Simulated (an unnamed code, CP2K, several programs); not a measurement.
Many methods on one cell: YZnPO (R-3m)

An 8-atom cell of YZnPO (R-3m) from a materials database, relaxed with r2SCAN in the unnamed code, was computed with several methods. Space group R-3m (No. 166), trigonal; conventional cell a = 3.875 Å, c = 30.293 Å, 16.42 Å³ an atom. Y is surrounded by 4 O at 2.25–2.31 Å and 3 P at 3.00 Å; Zn is surrounded by 4 P at 2.36–2.54 Å; P is surrounded by 4 Zn at 2.36–2.54 Å and 3 Y at 3.00 Å; O is surrounded by 4 Y at 2.25–2.31 Å. Spin-unpolarised throughout; all numbers are computed.

```
CELL_PARAMETERS angstrom
1.93761 1.11868 10.09775
-1.93761 1.11868 10.09775
0.00000 -2.23736 10.09775
ATOMIC_POSITIONS crystal
Y 0.37970 0.37970 0.37970
Y 0.62030 0.62030 0.62030
Zn 0.19624 0.19624 0.19624
Zn 0.80376 0.80376 0.80376
P 0.88774 0.88774 0.88774
P 0.11226 0.11226 0.11226
O 0.30546 0.30546 0.30546
O 0.69454 0.69454 0.69454
```

Gaps and times are for a single point on this cell; volume and bulk modulus come from each method's own relaxation or energy curve at fixed shape, which is too stiff where a cell has free coordinates or axes. Times are rough, from shared hosts (Arm Neoverse V1), and each method has its own mesh and cell size. A double dagger marks a value from a curve with shape and coordinates held. Gaps from k meshes are read at a limited set of points (mesh, symmetry points, PBE's band edges), so each method's own least gap may be somewhat smaller. Minimal bases can be far off for gaps. d marks a direct gap, i an indirect one (no mark: not told apart), a dash a value that wasn't computed or didn't pass its checks.

```tsv
method	kind	gap (eV)	own volume (Å³/atom)	bulk modulus (GPa)	atoms computed	processor time
light PBE (260 eV, its own mesh)	light plane-wave	1.30 i	–	–	8	4.3 s
PBE	semilocal	1.27 i	16.67	109‡	8	31 s
r2SCAN	semilocal	1.56 i	16.42	119‡	8	65 s
PBE/SZV (CP2K)	small basis	0.68 i	16.92‡	124‡	8	–
PBE/DZVP (CP2K)	small basis	1.26 i	16.76‡	114‡	8	–
```

Against r2SCAN (1.56 eV) the nearest gap at the points sampled is that of light PBE (260 eV, its own mesh) (-0.26 eV) and the farthest that of PBE/SZV (CP2K) (-0.88 eV). r2SCAN is only a yardstick of convenience: semilocal gaps usually lie below measured ones, which GLLB-SC and hybrids aim to mend.

Volumes against r2SCAN's: PBE +1.6 %.

Runs without a result: GLLB-SC (GPAW) (single point).

The runs are scalar-relativistic, without spin-orbit coupling.
